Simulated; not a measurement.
# TaRu: response to strain

Aim: deform TaRu (z strained by +4 % at fixed volume) and compute stress, forces and field gradients with LAPW, PAW and all-electron datasets made for the crystal.

Program: an electronic-structure code. Level of theory: DFT PBE, scalar-relativistic. These are calculated values, not measurements.

## Step 1: The starting structure

It takes space group P4/mmm (No. 123, tetragonal). The conventional cell has a = 3.053 Å, b = 3.053 Å, c = 3.389 Å, α = 90.00°, β = 90.00°, γ = 90.00°. Around Ta (site symmetry 4/mmm) lie 8 Ru at 2.74 Å and 4 Ta at 3.05 Å. Around Ru (site symmetry 4/mmm) lie 8 Ta at 2.74 Å and 4 Ru at 3.05 Å.

Structure file:

```xyz
2
Lattice="3.0530 0.0000 0.0000 0.0000 3.0530 0.0000 0.0000 0.0000 3.3890" Properties=species:S:1:pos:R:3 pbc="T T T"
Ta    1.5265    1.5265    1.6945
Ru    0.0000    0.0000    0.0000
```

Atoms are numbered in the order of the input: Ta1, Ru2.

## Step 2: After the deformation

Space group P4/mmm before, P4/mmm after.

## Step 3: LAPW, all electrons

The input, input.yaml:

```yaml
crystal:
  lattice:
    - [2.9937128029, 0.0, 0.0]
    - [0.0, 2.9937128029, 0.0]
    - [0.0, 0.0, 3.52456]
  atoms:
    - { symbol: Ta, position: [0.5, 0.5, 0.5] }
    - { symbol: Ru, position: [0.0, 0.0, 0.0] }
kpoints:
  mp_grid: { grid: [13, 13, 12] }
scf:
  occupations: { method: fermi_dirac, width: 0.08 }
hamiltonian:
  xc: pbe
  pseudopotentials: { kind: all_electron, lapw: { basis_error: 0.00025 } }
output:
  forces: true
  stress: true
  eigenvalues: true
```

Log (excerpt; [...] marks lines left out):

```text
LAPW: plane waves up to 9.083 Å⁻¹, error target 2.5e-4 eV per atom; small_component_spin mean_spin; Ru in spheres of 1.341 Å, 32 of its electrons in bands, Dirac shells []; Ta in spheres of 1.414 Å, 43 of its electrons in bands, Dirac shells []
[...]
Pseudopotentials: kind: all_electron
Pseudopotential: Ta, LAPW, valence charge 43, Koelling and Harmon's equation, gaussian nucleus
Pseudopotential: Ru, LAPW, valence charge 32, Koelling and Harmon's equation, gaussian nucleus
Functional definition: PBE
[...]
Crystal: 2 atoms, lattice volume = 31.588 Å³
Basis set: ecut = 314.29660703462565 eV, 391 PW (Γ), exchange–correlation at level 2
Bands: 45, of which v1, the nominal top of the filled ones, is band 38 counted from 1 (37 counted from 0)
Symmetry: 16 space group operations
Space group: P4/mmm (ITA 123), of the structure as read, at distance tolerance 3.2e-5 Å
k-points: 196 of 2028
[...]
SCF iter   1: F=—  HF=-547865.792793 eV  |F-HF|=—  |Δ(HF+E_count)|=         —  Δρ=5.37e-2  dr2=9.37e-1  ethr=1.25e-3  ⟨swp⟩=2.1  Hψ=52779  notcnv=0
[...]
the basis was enlarged: its passes take 961.9 KiB over the memory plan, 1 of 1 planned eigensolver slots
[...]
SCF iter  12: F=-547864.891674 eV  HF=-547864.891674 eV  |F-HF|=6.50e-8  |Δ(HF+E_count)|=   1.75e-9  Δρ=1.01e-5  dr2=5.44e-8  ethr=2.02e-10  ⟨swp⟩=2.0  Hψ=26116  notcnv=0
[...]
SCF converged after 12 iterations
Free energy (F): -547864.891674 eV
[...]
E sigma→0 (E₀):  -547864.870680 eV
Entropy (-TS):   -0.041988 eV (-20.994 meV/atom)
Fermi energy:    25.706262 eV
[...]
--- Forces (eV/Å), atoms counted from 1 ---
  atom   1  Ta    -0.00000000     0.00000000     0.00000000
  atom   2  Ru     0.00000000     0.00000000     0.00000000
[...]
--- Stress (GPa, compression-positive) ---
        6.232157       0.000000       0.000000
        0.000000       6.232157       0.000000
        0.000000       0.000000      -1.639181
  P = ⅓ Tr σ = 3.6084 GPa (36.084 kbar)
--- Band table (eV; the first three rows and the last of 196) ---
[...]
```

It took 88 s on 1 thread, shared host.

Result: pressure 3.61 GPa; no gap.

## Step 4: PAW on the default files

input.yaml, as its differences from that of step 3:

```diff
@@ -14,3 +14,3 @@
   xc: pbe
-  pseudopotentials: { kind: all_electron, lapw: { basis_error: 0.00025 } }
+  pseudopotentials: { kind: paw }
 output:
@@ -19 +19,2 @@
   eigenvalues: true
+  efg: { contact_densities: true }
```

Log (excerpt; [...] marks lines left out):

```text
Ru, Ta: output.efg is read without spin–orbit coupling, which moves field gradients at and beside such atoms by some per cent and up to a factor of two; PAW files take it under magnetization.noncollinear and magnetization.spin_orbit
[...]
Pseudopotentials: kind: paw
Pseudopotential: Ta, paw, valence charge 13, recommended cutoff 420 eV (normal)
Pseudopotential: Ru, paw, valence charge 16, recommended cutoff 420 eV (normal)
[... 1 set-up line as earlier in the session ...]
[...]
Crystal: 2 atoms, lattice volume = 31.588 Å³
Basis set: ecut = 420 eV, 611 PW (Γ), exchange–correlation on 48×48×48 points (8 copies of the dense FFT grid, shifted against one another)
Bands: 19, of which v1, the nominal top of the filled ones, is band 15 counted from 1 (14 counted from 0)
[... 2 set-up lines as earlier in the session ...]
k-points: 196 of 2028
[...]
  atom   1  Ta     0.00000000    -0.00000000     0.00000000
  atom   2  Ru    -0.00000000    -0.00000000     0.00000000
[...]
--- Stress (GPa, compression-positive) ---
        6.170786       0.000000       0.000000
        0.000000       6.170786       0.000000
        0.000000       0.000000      -1.754095
  P = ⅓ Tr σ = 3.5292 GPa (35.292 kbar)
--- PAW observables at the nuclei: V_zz in 10²¹ V/m², potentials from the cell's mean, atoms counted from 1 ---
  atom   1  Ta V_zz =    +2.324993   η = 0.0000   by run symmetry: allowed
            electrostatic potential = -14501.421837 V   contact ρ = 8154582.035656 e/Å³
  atom   2  Ru V_zz =    +4.260390   η = 0.0000   by run symmetry: allowed
            electrostatic potential = -6805.721081 V   contact ρ = 719497.415708 e/Å³
--- Band table (eV; the first three rows and the last of 196) ---
  k-point 0: bands = ["-51.4556", "-46.9558", "-21.4952", "-21.3790", "-21.3790", "-13.4121", "-13.2076", "-13.2076", "12.7882", "15.5591", "15.9251", "19.0819", "19.0819", "20.3386", "21.4284", "23.3178", "25.8257", "25.9412", "25.9412"]
[...]
```

Run time: 5.5 s. Hardware: 1 thread, shared host.

This run gives: pressure 3.53 GPa; no gap; Vzz Ta1 2.32 (η = 0.00), Ru2 4.26 (η = 0.00) (10²¹ V/m²).

## Step 5: Datasets made for this crystal

input.yaml, as its differences from that of step 4:

```diff
@@ -14,3 +14,3 @@
   xc: pbe
-  pseudopotentials: { kind: paw }
+  pseudopotentials: { kind: all_electron, datasets: crystal }
 output:
```

Log (excerpt; [...] marks lines left out):

```text
[...]
band count auto-derived: 21 (N_el = 29.0; filled up to band 15; 19 by the electrons, moments and atoms)
Ru, Ta: output.efg is read without spin–orbit coupling, which moves field gradients at and beside such atoms by some per cent and up to a factor of two; PAW files take it under magnetization.noncollinear and magnetization.spin_orbit
[...]
[... 1 set-up line as earlier in the session ...]
Pseudopotential: Ta, paw, valence charge 27, recommended cutoff 260 eV (normal), Koelling and Harmon's equation, gaussian nucleus
Pseudopotential: Ru, paw, valence charge 16, recommended cutoff 260 eV (normal), Koelling and Harmon's equation, gaussian nucleus
[... 1 set-up line as earlier in the session ...]
[...]
Crystal: 2 atoms, lattice volume = 31.588 Å³
Basis set: ecut = 260 eV, 277 PW (Γ), exchange–correlation on 32×32×40 points (8 copies of the dense FFT grid, shifted against one another)
[...]
--- Stress (GPa, compression-positive) ---
        6.232773       0.000000       0.000000
        0.000000       6.232773       0.000000
        0.000000       0.000000      -1.637953
  P = ⅓ Tr σ = 3.6092 GPa (36.092 kbar)
  It holds what live shells' own plane waves past their cutoff add
--- PAW observables at the nuclei: V_zz in 10²¹ V/m², potentials from the cell's mean, atoms counted from 1 ---
  atom   1  Ta V_zz =    +2.181593   η = 0.0000   by run symmetry: allowed
            electrostatic potential = -14501.340485 V   contact ρ = 8150722.115035 e/Å³
  atom   2  Ru V_zz =    +4.409505   η = 0.0000   by run symmetry: allowed
            electrostatic potential = -6805.876466 V   contact ρ = 719532.627622 e/Å³
--- Band table (eV; the first three rows and the last of 196) ---
  k-point 0: bands = ["-46.9762", "-42.4834", "-17.0142", "-16.8991", "-16.8991", "-8.9395", "-8.7367", "-8.7367", "17.2647", "20.0389", "20.4045", "23.5605", "23.5605", "24.8165", "25.9072", "27.7968", "30.3037", "30.4195", "30.4195"]
[...]
```

Wall time 51 s (1 thread, shared host).

Read from it: pressure 3.61 GPa; no gap; Vzz Ta1 2.18 (η = 0.00), Ru2 4.41 (η = 0.00) (10²¹ V/m²).

## Step 6: Stress and forces compared

Stress (GPa, compression positive):

| method | xx | yy | zz | yz | xz | xy |
| --- | --- | --- | --- | --- | --- | --- |
| LAPW | 6.23 | 6.23 | -1.64 | 0.00 | 0.00 | 0.00 |
| PAW | 6.17 | 6.17 | -1.75 | 0.00 | 0.00 | 0.00 |
| crystal datasets | 6.23 | 6.23 | -1.64 | 0.00 | 0.00 | 0.00 |

| method | pressure (GPa) | Vzz Ta1 (10²¹ V/m²) | Vzz Ru2 (10²¹ V/m²) | SCF cycles, all passes | time |
| --- | --- | --- | --- | --- | --- |
| LAPW | 3.61 | – | – | 12 | 88 s |
| PAW | 3.53 | 2.32 | 4.26 | 6 | 5.5 s |
| crystal datasets | 3.61 | 2.18 | 4.41 | 10 | 51 s |

## Step 7: Summary of results

| quantity | value |
| --- | --- |
| pressure | LAPW 3.61, PAW 3.53, crystal datasets 3.61 GPa |
| largest shear or deviatoric stress (LAPW) | 5.25 GPa |

**Reading.** The largest part of the stress beyond the pressure is 5.25 GPa in size, in the zz component; the atoms are carried along and not relaxed. No run of the undeformed cell stands beside it, so the pressure holds what the given cell had before the change. PAW: stress within 0.11 GPa of LAPW. Crystal datasets: stress within 0.01 GPa of LAPW. Spin-orbit coupling is left out, though the cell holds Ta; in elements this heavy it can shift bands and gaps by tenths of an eV.
